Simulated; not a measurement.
CsI at 41 GPa: from Born charge to LO–TO splitting and polaron coupling

Level of theory: DFT PBE, scalar-relativistic, plane waves, PAW. Cutoff 420 eV, 6×6×6 k-points (Γ-centred), fixed occupations. No spin polarisation. Phonons by linear response, acoustic sum rule imposed.

The cell, relaxed at 41 GPa:
```
Cs I
1.0
     0.00000    3.06501    3.06501
     3.06501    0.00000    3.06501
     3.06501    3.06501    0.00000
Cs I
1 1
Cartesian
  0.0000 0.0000 0.0000
  3.0650 3.0650 3.0650
```

Spin–orbit coupling is left out, which matters for heavy elements. Other phases may be more stable at this pressure.

Linear response gives ν_TO = 180.9 cm⁻¹, Born charges ±1.342 e (positive on Cs) and ε∞ = 5.261. The primitive cell holds 57.587 Å³, and the masses are 132.905 and 126.904 amu.

Question: Find ν_LO and the static dielectric constant.

Answer: The long-wave field adds a restoring force: ω_LO² − ω_TO² = Z*²e²/(ε_vac ε∞ μV). In these units ν_LO² − ν_TO² = 4.92064×10⁷ Z*²/(μ V ε∞) cm⁻², with μ = m₁m₂/(m₁ + m₂) = 64.918 amu: 4504 cm⁻². So ν_LO = √(180.9² + 4504) = 193.0 cm⁻¹, and the run gives 193.0. Lyddane–Sachs–Teller then gives ε0 = ε∞ (ν_LO/ν_TO)² = 5.99, against 5.99 in the run (it forms both from the same three quantities, so the match checks the arithmetic only). Between ν_TO and ν_LO the dielectric function is negative and an undamped crystal reflects fully: a reststrahlen band from 51.8 to 55.3 μm.

Question: What do the Clausius–Mossotti polarisability and the Szigeti charge come to?

Answer: With the Lorentz local field, α = (3V/4π)(ε∞ − 1)/(ε∞ + 2) = 8.07 Å³ for the pair, and e_S = 3Z*/(ε∞ + 2) = 0.55 e. The Born charge includes the electrons' response to the dipole's own local field, and e_S takes that enhancement out. The Lorentz field assumes point-like polarisable ions, a poor picture once ε∞ is this large, since the electron clouds then overlap or are shared, so both numbers are formal here.

Question: How strongly does a slow electron couple to the LO mode?

Answer: For one isotropic parabolic band, Fröhlich's constant is α_F = (1/ε∞ − 1/ε0) √(m* Ry/ħω_LO), with Ry = 13.606 eV, ħω_LO = 23.9 meV and m* in free-electron masses: α_F = 0.0230 × 23.85 × √m* = 0.55 √m*. The band mass isn't part of this run; for m* = 0.1, 0.3 and 1 it gives 0.17, 0.30, 0.55. In weak coupling the polaron lies α_F ħω_LO below the band edge (7 meV at m* = 0.3) with a mass m*(1 + α_F/6); past α_F of about 5 or 6 that expansion fails. A semilocal functional's ε∞ tends to be too large, which taken alone lowers α_F.

This rock-salt form isn't the usual stable structure of the compound at low pressure.

Time and hardware: the PBE phonon run behind this needed 44 s of wall time on one thread (processor not recorded). The program was a development build.
